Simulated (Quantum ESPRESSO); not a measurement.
## In2Au in Quantum ESPRESSO: the effect of target pressure

In2Au:

```
CELL_PARAMETERS angstrom
0.00000 3.25100 3.25100
3.25100 0.00000 3.25100
3.25100 3.25100 0.00000
ATOMIC_POSITIONS crystal
Au 0.00000 0.00000 0.00000
In 0.75000 0.75000 0.75000
In 0.25000 0.25000 0.25000
```

Alike in all runs:

```yaml
Program: Quantum ESPRESSO 7.5
Task: relaxation of cell and atoms
Functional: PBEsol
Potentials_or_basis: GBRV 1.5 PBEsol
Cutoff: 871 eV
Density_cutoff: 7007 eV
k_mesh: 7 × 7 × 7
Occupations: fermi-dirac, width 0.05 eV
Spin: no spin polarisation
```

Each run relaxes the cell or the atoms first.

| target pressure | relaxed volume (Å³/atom) |
| --- | --- |
| 0 GPa | 22.98 |
| 2 GPa | 22.34 |
| 5 GPa | 21.60 |
| 10 GPa | 20.68 |
| 20 GPa | ? |
| 30 GPa | 18.52 |

Problem. What does the run with target pressure 20 GPa give?

Solution. Relaxed volume 19.43 Å³/atom.

Worked out: In Murnaghan's law V^(-B') rises as a straight line in P. The other rows fit best with B' = 6.1, V0 = 22.97 Å³/atom and B0 = 67 GPa, which gives 19.39 Å³/atom at 20 GPa, against the run's 19.43.

Caveats: the volume moved by over 15 % at a fixed basis, so the end points are rough (some runs).

Time and hardware: 6 timed runs behind this (PBEsol cell relaxation; inputs of 3 atoms) needed 2.2 to 3.4 min of wall time each (median 2.9 min), on 2 MPI ranks of Arm Neoverse V2. Launch command: `OMP_NUM_THREADS=1 mpirun -n 2 pw.x -nk 2 -in pw.in > pw.out`. The hosts were shared, so the times are rough.
